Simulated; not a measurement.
# WF6 with a defect (O on an F site): a single-point run

The task is a single point on WF6 with a defect (O on an F site) that gives the gradients at the nuclei.

Program: an electronic-structure code. Level of theory: DFT, PBE, plane-wave PAW, default files, scalar-relativistic. These are calculated values, not measurements.

1 further run of the same task is left out (it didn't finish).

### Step 1. Starting point

It takes space group Cm (No. 8, monoclinic). The conventional cell has a = 9.925 Å, b = 17.077 Å, c = 10.616 Å, α = 90.00°, β = 117.87°, γ = 90.00°. Around W (site symmetry m) lie 6 F at 1.85 Å. Around W (site symmetry 1) lie 6 F at 1.85 Å. Around W (site symmetry m) lie 5 F at 1.85 Å and 1 O at 1.85 Å. Around F (site symmetry 1) lie 1 W at 1.85 Å. Only part of the 34 independent sites is listed.

The input asks for a charge of -1 e on the cell.

Coordinates:

```
W F O
1.0
     0.00000    8.53872    4.96241
     9.38513    0.00000    4.96241
     9.38513    8.53872    0.00000
W F O
8 47 1
Direct
  0.48044 0.10257 0.26956
  0.98044 0.60257 0.76956
  0.10257 0.98044 0.14743
  0.60257 0.48044 0.64743
  0.01956 0.39743 0.23044
  0.51956 0.89743 0.73044
  0.39743 0.51956 0.35257
  0.89743 0.01956 0.85257
  0.11664 0.45412 0.28674
  0.61664 0.95412 0.78674
  0.95412 0.11664 0.64250
  0.45412 0.61664 0.14250
  0.53674 0.89250 0.36664
  0.03674 0.39250 0.86664
  0.39250 0.53674 0.70412
  0.89250 0.03674 0.20412
  0.49074 0.72849 0.25926
  0.22849 0.49074 0.02151
  0.72849 0.99074 0.52151
  0.50926 0.27151 0.74074
  0.00926 0.77151 0.24074
  0.27151 0.00926 0.47849
  0.77151 0.50926 0.97849
  0.30409 0.31032 0.44591
  0.80409 0.81032 0.94591
  0.81032 0.30409 0.43968
  0.31032 0.80409 0.93968
  0.19591 0.18968 0.05409
  0.69591 0.68968 0.55409
  0.68968 0.19591 0.06032
  0.18968 0.69591 0.56032
  0.33925 0.42208 0.56348
  0.83925 0.92208 0.06348
  0.92208 0.33925 0.17519
  0.42208 0.83925 0.67519
  0.31348 0.92519 0.08925
  0.81348 0.42519 0.58925
  0.42519 0.31348 0.17208
  0.92519 0.81348 0.67208
  0.16075 0.07792 0.93652
  0.66075 0.57792 0.43652
  0.57792 0.16075 0.32481
  0.07792 0.66075 0.82481
  0.18652 0.57481 0.41075
  0.68652 0.07481 0.91075
  0.07481 0.18652 0.32792
  0.57481 0.68652 0.82792
  0.10750 0.96326 0.79588
  0.60750 0.46326 0.29588
  0.96326 0.60750 0.13336
  0.46326 0.10750 0.63336
  0.54588 0.38336 0.85750
  0.04588 0.88336 0.35750
  0.38336 0.04588 0.21326
  0.88336 0.54588 0.71326
  0.99074 0.22849 0.75926
```

### Step 2. The run

Input file input.yaml:

```yaml
crystal:
  lattice:
    - [0.0, 8.53872035, 4.96240744]
    - [9.38513328, 0.0, 4.96240744]
    - [9.38513328, 8.53872035, 0.0]
  atoms:
    - { symbol: W, position: [0.48043833, 0.10257122, 0.26956167] }
    - { symbol: W, position: [0.98043833, 0.60257122, 0.76956167] }
    - { symbol: W, position: [0.10257122, 0.98043833, 0.14742878] }
    - { symbol: W, position: [0.60257122, 0.48043833, 0.64742878] }
    - { symbol: W, position: [0.01956167, 0.39742878, 0.23043833] }
    - { symbol: W, position: [0.51956167, 0.89742878, 0.73043833] }
    - { symbol: W, position: [0.39742878, 0.51956167, 0.35257122] }
    - { symbol: W, position: [0.89742878, 0.01956167, 0.85257122] }
    - { symbol: F, position: [0.11663523, 0.45412482, 0.28673993] }
    - { symbol: F, position: [0.61663523, 0.95412482, 0.78673993] }
    - { symbol: F, position: [0.95412482, 0.11663523, 0.64250002] }
    - { symbol: F, position: [0.45412482, 0.61663523, 0.14250002] }
    - { symbol: F, position: [0.53673993, 0.89250002, 0.36663523] }
    - { symbol: F, position: [0.03673993, 0.39250002, 0.86663523] }
    - { symbol: F, position: [0.39250002, 0.53673993, 0.70412482] }
    - { symbol: F, position: [0.89250002, 0.03673993, 0.20412482] }
    - { symbol: O, position: [0.99073507, 0.22849014, 0.75926493] }
    - { symbol: F, position: [0.49073507, 0.72849014, 0.25926493] }
    - { symbol: F, position: [0.22849014, 0.49073507, 0.02150986] }
    - { symbol: F, position: [0.72849014, 0.99073507, 0.52150986] }
    - { symbol: F, position: [0.50926493, 0.27150986, 0.74073507] }
    - { symbol: F, position: [0.00926493, 0.77150986, 0.24073507] }
    - { symbol: F, position: [0.27150986, 0.00926493, 0.47849014] }
    - { symbol: F, position: [0.77150986, 0.50926493, 0.97849014] }
    - { symbol: F, position: [0.304088335, 0.310316605, 0.445911665] }
    - { symbol: F, position: [0.804088335, 0.810316605, 0.945911665] }
    - { symbol: F, position: [0.810316605, 0.304088335, 0.439683395] }
    - { symbol: F, position: [0.310316605, 0.804088335, 0.939683395] }
    - { symbol: F, position: [0.195911665, 0.189683395, 0.054088335] }
    - { symbol: F, position: [0.695911665, 0.689683395, 0.554088335] }
    - { symbol: F, position: [0.689683395, 0.195911665, 0.060316605] }
    - { symbol: F, position: [0.189683395, 0.695911665, 0.560316605] }
    - { symbol: F, position: [0.33924531, 0.42207821, 0.56348476] }
    - { symbol: F, position: [0.83924531, 0.92207821, 0.06348476] }
    - { symbol: F, position: [0.92207821, 0.33924531, 0.17519172] }
    - { symbol: F, position: [0.42207821, 0.83924531, 0.67519172] }
    - { symbol: F, position: [0.31348476, 0.92519172, 0.08924531] }
    - { symbol: F, position: [0.81348476, 0.42519172, 0.58924531] }
    - { symbol: F, position: [0.42519172, 0.31348476, 0.17207821] }
    - { symbol: F, position: [0.92519172, 0.81348476, 0.67207821] }
    - { symbol: F, position: [0.16075469, 0.07792179, 0.93651524] }
    - { symbol: F, position: [0.66075469, 0.57792179, 0.43651524] }
    - { symbol: F, position: [0.57792179, 0.16075469, 0.32480828] }
    - { symbol: F, position: [0.07792179, 0.66075469, 0.82480828] }
    - { symbol: F, position: [0.18651524, 0.57480828, 0.41075469] }
    - { symbol: F, position: [0.68651524, 0.07480828, 0.91075469] }
    - { symbol: F, position: [0.07480828, 0.18651524, 0.32792179] }
    - { symbol: F, position: [0.57480828, 0.68651524, 0.82792179] }
    - { symbol: F, position: [0.10749998, 0.96326007, 0.79587518] }
    - { symbol: F, position: [0.60749998, 0.46326007, 0.29587518] }
    - { symbol: F, position: [0.96326007, 0.60749998, 0.13336477] }
    - { symbol: F, position: [0.46326007, 0.10749998, 0.63336477] }
    - { symbol: F, position: [0.54587518, 0.38336477, 0.85749998] }
    - { symbol: F, position: [0.04587518, 0.88336477, 0.35749998] }
    - { symbol: F, position: [0.38336477, 0.04587518, 0.21326007] }
    - { symbol: F, position: [0.88336477, 0.54587518, 0.71326007] }
total_charge: -1
kpoints:
  Mp_grid: { grid: [3, 3, 3] }
scf:
  occupations: { method: fermi_dirac, width: 0.01 }
  max_iter: 100
hamiltonian:
  xc: pbe
  pseudopotentials: { kind: paw }
output:
  forces: true
  stress: true
  populations: true
  efg: { quadrupole_moments_barn: { O: -0.02558 }, contact_densities: true }
```

Started as:

```console
$ dft run input.yaml --threads 4 --pin off --max-ram 8192MiB --backend cpu --events-out ev --progress --plain --runs-dir out
```

The log of the run:

```text
Error: YAML parse error: error: line 65 column 3: unknown field `Mp_grid`, expected one of mp_grid, list, band_path, initial_grid, further_shifts
  --> <input>:65:3
   |
63 | total_charge: -1
64 | kpoints:
65 |   Mp_grid: { grid: [3, 3, 3] }
   |   ^ unknown field `Mp_grid`, expected one of mp_grid, list, band_path, initial_grid, further_shifts
66 | scf:
67 |   occupations: { method: fermi_dirac, width: 0.01 }
   |
```

Run time: 0.02 s. Hardware: 4 threads of Intel Xeon Platinum 8259CL at 2.50GHz (Skylake/Cascade Lake), shared host; peak memory 0.09 GiB.

### Step 3. What went wrong

The program refused the input before any cycle. The line that matters: «line 65 column 3: unknown field `Mp_grid`, expected one of mp_grid, list, band_path, initial_grid, further_shifts»

In the input, kpoints.Mp_grid.grid is [3, 3, 3]; kpoints.mp_grid.grid is missing. The parser met a name that isn't among its keywords: a slip in spelling.

Fix: write the keyword in its listed form.

### Step 4. Second try

Other changes include scf.max_iter.

Changes to input.yaml since step 2:

```diff
@@ -64,6 +64,5 @@
 kpoints:
-  Mp_grid: { grid: [3, 3, 3] }
+  mp_grid: { grid: [3, 3, 3] }
 scf:
   occupations: { method: fermi_dirac, width: 0.01 }
-  max_iter: 100
 hamiltonian:
```

Started as:

```console
$ dft run input.yaml --threads 4 --pin off --max-ram 8192MiB --backend cpu --events-out ev --progress --plain --runs-dir out
```

From the output:

```text
[...]
Basis set: ecut = 420 eV, 15615 PW (Γ), exchange–correlation on 144×144×180 points (8 copies of the dense FFT grid, shifted against one another)
[...]
k-points: 10 of 27 (time reversal used)
[...]
SCF iter   1: F=—  HF=-121651.808163 eV  |F-HF|=—  |Δ(HF+E_count)|=         —  Δρ=1.38e-2  dr2=2.35e0  ethr=1.77e-3  ⟨swp⟩=7.0  Hψ=10208  notcnv=0  defer=115
preconditioner: auto → Resta (q_TF=auto, 2.479 Å⁻¹)  ε∞=4.0  [insulator: Δε(μ)=2.912 eV  Ē_g=14.983 eV  σ=0.010 eV  W_gap=1.00  n_scr=194 (ndim 8)  ℏωp=25.8 eV  f_vac=0.217  D(μ)=0.00/eV (n_scr^D=0)  ε∞_Penn≈4.0]
SCF iter   2: F=—  HF=-121651.452368 eV  |F-HF|=—  |Δ(HF+E_count)|=   3.56e-1  Δρ=1.27e-2  dr2=1.47e0  ethr=5.25e-4  ⟨swp⟩=3.0  Hψ=4930  notcnv=0  defer=320
[...]
SCF iter  12: F=—  HF=-121651.162193 eV  |F-HF|=—  |Δ(HF+E_count)|=   4.19e-8  Δρ=3.12e-6  dr2=1.04e-7  ethr=2.23e-11  ⟨swp⟩=12.3  Hψ=12384  notcnv=0
SCF iter  13: F=-121651.162193 eV  HF=-121651.162193 eV  |F-HF|=5.70e-8  |Δ(HF+E_count)|=   8.60e-9  Δρ=2.75e-6  dr2=6.79e-8  ethr=2.23e-11  ⟨swp⟩=4.0  Hψ=8480  notcnv=0
[...]
SCF converged after 13 iterations
Free energy (F): -121651.162193 eV
[...]
E sigma→0 (E₀):  -121651.162193 eV
Fermi energy:    4.185140 eV
[...]
  P = ⅓ Tr σ = 2.7856 GPa (27.856 kbar)
[...]
```

It took 3 min on 4 threads of Intel Xeon Platinum 8259CL at 2.50GHz (Skylake/Cascade Lake), shared host; peak memory 4.9 GiB.

Site by site (atoms counted from 1): 11 of 34, those nearest the defect, the farthest of each element and the two largest gradients.

| site | atoms | distance from the defect (Å) | V_zz (10²¹ V/m²) | η | C_Q (MHz) |
| --- | --- | --- | --- | --- | --- |
| O | 17 | 0.00 | -4.30 | 0.05 | 2.66 (¹⁷O) |
| W8 | 8 | 1.85 | -30.8 | 0.02 | – |
| F11 | 11, 49 | 2.62 | 5.72 | 0.88 | – |
| F34 | 34, 46 | 2.62 | 5.72 | 0.88 | – |
| F25 | 25 | 2.93 | 4.71 | 0.03 | – |
| F38 | 38, 41 | 2.98 | 4.42 | 0.05 | – |
| F33 | 33, 45 | 2.99 | 4.84 | 0.08 | – |
| F31 | 31 | 3.01 | 4.45 | 0.01 | – |
| F14 | 14, 56 | 3.05 | 4.64 | 0.09 | – |
| W5 | 5, 6 | 5.53 | -1.35 | 0.95 | – |
| F19 | 19, 20 | 6.66 | 4.84 | 0.05 | – |

Conventions: |V_zz| ≥ |V_yy| ≥ |V_xx|, η = (V_xx − V_yy)/V_zz, C_Q = eQV_zz/h. Nuclear quadrupole moments: year-2017 set (Pyykkö). A dash under C_Q marks elements without a common quadrupolar isotope.

### Step 5. Outcome

| quantity | value |
| --- | --- |
| first try | refused |
| cause | a misspelt key |
| second try | converged, 13 SCF cycles |
| energy (zero set by the potentials) | -121651.1622 eV |
| pressure | 2.79 GPa |
| gap on the mesh | 0.93 eV |
| largest force | 8.464 eV/Å |
| largest V_zz in size | 30.8 × 10²¹ V/m² at W8 |

In words: The mended input goes through in 13 SCF cycles. The largest force in the second run is 8.464 eV/Å, so the atoms are not at their relaxed places.

The gaps are Kohn-Sham values of a semilocal functional, not quasiparticle or optical gaps. Such gaps usually fall short of the measured ones.
